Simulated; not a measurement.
Set up this calculation, as the native input.

```
Task                : relaxation of cell and atoms
Functional          : PBE
Potentials or basis : built-in PAW earlier set
Cutoff              : 660 eV (not typed: the program's choice for these potentials)
k mesh              : 7 × 7 × 4
Occupations         : fermi-dirac, width 0.05 eV
Spin                : no spin polarisation
```

The system is Cl.

```
Cl
1.0
     3.14500   -2.25000    0.00000
     3.14500    2.25000    0.00000
     0.00000    0.00000    8.21000
Cl
4
Direct
  0.37000 0.63000 0.40000
  0.13000 0.87000 0.90000
  0.63000 0.37000 0.60000
  0.87000 0.13000 0.10000
```

One way to write it, as run:

input.yaml

```yaml
crystal:
  lattice:
    - [3.145, -2.25, 0.0]
    - [3.145, 2.25, 0.0]
    - [0.0, 0.0, 8.21]
  atoms:
    - { symbol: Cl, position: [0.37, 0.63, 0.4] }
    - { symbol: Cl, position: [0.13, 0.87, 0.9] }
    - { symbol: Cl, position: [0.63, 0.37, 0.6] }
    - { symbol: Cl, position: [0.87, 0.13, 0.1] }
hamiltonian:
  xc: pbe
  pseudopotentials: { kind: paw, source: dft }
kpoints:
  mp_grid: { grid: [7, 7, 4] }
scf:
  occupations: { method: fermi_dirac, width: 0.05 }
output:
  forces: true
  stress: true
  eigenvalues: true
  write_density: true
  write_potential: true
  elf: true
  volumetric_format: npy
relax:
  f_tol: 0.01
  max_steps: 40
  cell: { stress_tol: 0.05 }
```

Potentials or basis: built-in PAW earlier set.

Run with:

```sh
$ dft run input.yaml --threads 2 --pin off --max-ram 5632MiB --backend cpu --events-out ev --progress --plain --runs-dir out
```

Results of the run:

* Relaxed volume: 35.54 Å³/atom
* Relaxed cell: a = 4.510 Å, b = 4.510 Å, c = 8.354 Å, α = 90.00°, β = 90.00°, γ = 56.78°
* Space group after relaxing (to 0.05 Å): Cmce (No. 64)
* Energy gained by relaxing: 22.1 meV/atom
* Ionic steps: 13
* Pressure after relaxing: 0.0 GPa
* Band gap on the k mesh: 2.28 eV, direct

Caveat: the volume moved by over 15 %; odd divisions of the mesh miss points on the zone boundary, where band edges often lie, so the gap on the mesh can be too wide; the plane-wave basis is chosen anew once the cell has moved, so the energies of steps on either side of that aren't comparable.

Run time: 94 s on 2 threads of AMD EPYC 7R32 (Zen 2), on a shared host, peak memory 0.63 GiB.
